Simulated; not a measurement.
# Relaxing TaRu

All numbers below come from DFT r2SCAN, scalar-relativistic, plane waves, PAW. Run with 500 eV cutoff, 8×8×6 k-mesh, Gaussian smearing of 0.10 eV, no spin polarisation.

What was changed: 0 of 6 Ru sites taken by Mn, cell and atoms relaxed.

Spin–orbit coupling is left out, which can shift energies with elements as heavy as these.

Command:

```bash
dft run input.yaml --threads 2 --pin off --max-ram 5120MiB --backend cpu --events-out ev --progress --plain --runs-dir out
```

Input:

```yaml
crystal:
  lattice:
    - [3.0433954985, -3.0433954985, -3.3936028349]
    - [3.0433954985, -3.0433954985, 3.3936028349]
    - [-3.0433954985, -6.0867909971, 0.0]
  atoms:
    - { symbol: Ta, position: [0.1666666667, 0.6666666667, 0.3333333333] }
    - { symbol: Ta, position: [0.0, 0.5, 0.0] }
    - { symbol: Ta, position: [0.8333333333, 0.3333333333, 0.6666666667] }
    - { symbol: Ta, position: [0.6666666667, 0.1666666667, 0.3333333333] }
    - { symbol: Ta, position: [0.5, 0.0, 1.0] }
    - { symbol: Ta, position: [0.3333333333, 0.8333333333, 0.6666666667] }
    - { symbol: Ru, position: [0.3333333333, 0.3333333333, 0.6666666667] }
    - { symbol: Ru, position: [0.1666666667, 0.1666666667, 0.3333333333] }
    - { symbol: Ru, position: [0.0, 0.0, 1.0] }
    - { symbol: Ru, position: [0.8333333333, 0.8333333333, 0.6666666667] }
    - { symbol: Ru, position: [0.6666666667, 0.6666666667, 0.3333333333] }
    - { symbol: Ru, position: [0.5, 0.5, 0.0] }
basis:
  ecutwfc: 500
kpoints:
  mp_grid: { grid: [8, 8, 6] }
hamiltonian:
  xc: r2scan
scf:
  occupations: { method: gaussian, width: 0.1 }
output:
  forces: true
  stress: true
  eigenvalues: true
relax:
  adjacent_minimum: "off"
  f_tol: 0.015
  max_steps: 60
  cell: { stress_tol: 0.15 }
```

F is the free energy. Steps run on the plane waves of an earlier cell, but the last one, and at times one on the way, on a freshly chosen basis, so a repeated geometry can differ a little in energy.

Steps:

```json
{"step": "1", "F − F(1) (eV)": "0.0000", "largest force component (eV/Å)": "0.000", "V (Å³/atom)": "15.716", "P (GPa)": "0.05"}
{"step": "2", "F − F(1) (eV)": "0.0020", "largest force component (eV/Å)": "0.000", "V (Å³/atom)": "15.732", "P (GPa)": "-0.29"}
{"step": "3", "F − F(1) (eV)": "-0.0006", "largest force component (eV/Å)": "0.000", "V (Å³/atom)": "15.713", "P (GPa)": "0.07"}
{"step": "4", "F − F(1) (eV)": "-0.0006", "largest force component (eV/Å)": "0.000", "V (Å³/atom)": "15.713", "P (GPa)": "0.07"}
```

Relaxed structure:

```
CELL_PARAMETERS angstrom
3.04744 -3.04770 -3.38716
3.04744 -3.04770 3.38716
-3.04280 -6.09076 0.00000
ATOMIC_POSITIONS crystal
Ta 0.16667 0.66667 0.33333
Ta 0.00000 0.50000 0.00000
Ta 0.83333 0.33333 0.66667
Ta 0.66667 0.16667 0.33333
Ta 0.50000 0.00000 0.00000
Ta 0.33333 0.83333 0.66667
Ru 0.33333 0.33333 0.66667
Ru 0.16667 0.16667 0.33333
Ru 0.00000 0.00000 0.00000
Ru 0.83333 0.83333 0.66667
Ru 0.66667 0.66667 0.33333
Ru 0.50000 0.50000 0.00000
```

The structure is tetragonal, space group P4/mmm (No. 123). The conventional cell has a = 3.046 Å, b = 3.046 Å, c = 3.387 Å, α = 90.00°, β = 90.00°, γ = 90.00°. Ta (site symmetry 4/mmm) is surrounded by 8 Ru at 2.74 Å and 4 Ta at 3.05 Å. Ru (site symmetry 4/mmm) has 8 Ta at 2.74 Å and 4 Ru at 3.05 Å as nearest neighbours.

The run converged. The run took 6.3 min on 2 threads of Oxide Virtual Turin-like Processor (Zen 5), with other jobs on the host, peak memory 2.2 GiB.